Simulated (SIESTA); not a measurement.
Crystal: TaS2.

```
CELL_PARAMETERS angstrom
3.33852 0.00000 0.00000
-1.66926 2.89124 0.00000
0.00000 0.00000 12.55107
ATOMIC_POSITIONS crystal
Ta 0.00000 0.00000 0.75000
Ta 0.00000 0.00000 0.25000
S 0.33333 0.66667 0.37347
S 0.66667 0.33333 0.87347
S 0.66667 0.33333 0.62653
S 0.33333 0.66667 0.12653
```

The cell is a database's computed one.

* Program: SIESTA 5.4.2
* Task: relaxation of cell and atoms
* Functional: vdW-DF-cx
* Potentials or basis: PseudoDojo 0.4 standard (PBE files)
* Basis: DZP (energy shift 0.002 Ry)
* Grid cutoff: 800 Ry
* Energy shift: 0.002 Ry
* k mesh: 9 × 9 × 3
* Occupations: fermi-dirac, width 0.05 eV
* Spin: no spin polarisation

At the start: pressure -0.5 GPa; volume 20.19 Å³/atom.

Question: Where does the relaxation end?

Answer: Over 9 steps the energy falls by 21.1 meV/atom and the volume is 18.39 Å³/atom (-8.9 %); space group P6_3/mmc (No. 194, to 0.05 Å).

The path:
```tsv
step	energy change (eV)	largest force (eV/Å)	pressure (GPa)	volume (Å³)
1	0.0000	0.4580	-0.46	121.15
2	-0.0160	0.2729	-1.14	121.05
3	-0.0293	0.1168	-1.52	120.55
4	-0.0503	0.0678	-0.64	118.38
5	0.0189	0.0615	-3.77	123.24
6	-0.0939	0.2558	-0.42	112.09
7	-0.1246	0.0784	0.16	109.12
8	-0.1246	0.0162	-0.19	111.26
9	-0.1268	0.0062	0.04	110.34
```

Final structure:
```cif
data_structure
_symmetry_space_group_name_H-M 'P 1'
_symmetry_Int_Tables_number 1
_cell_length_a 3.3087
_cell_length_b 3.3087
_cell_length_c 11.6385
_cell_angle_alpha 90.000
_cell_angle_beta 90.000
_cell_angle_gamma 120.000
_cell_volume 110.34
loop_
_atom_site_label
_atom_site_type_symbol
_atom_site_fract_x
_atom_site_fract_y
_atom_site_fract_z
_atom_site_occupancy
Ta1 Ta 0.00000 0.00000 0.75000 1
Ta2 Ta 0.00000 0.00000 0.25000 1
S1 S 0.33333 0.66667 0.38540 1
S2 S 0.66667 0.33333 0.88540 1
S3 S 0.66667 0.33333 0.61460 1
S4 S 0.33333 0.66667 0.11460 1
```

Caveat: semicore shells carry a single zeta, which can move pressures by several GPa and volumes by a few percent; the potentials were made for another functional, which shifts forces and pressure; the basis of atomic orbitals isn't converged, which shifts pressures, moduli and gaps.

The vdW-DF-cx cell relaxation behind this (6 atoms in its input) took 22 min (wall time) on one thread of Arm Neoverse V1. The command was `siesta TaS2.fdf > TaS2.out 2>&1`. The host was shared with other jobs, which can slow a run.
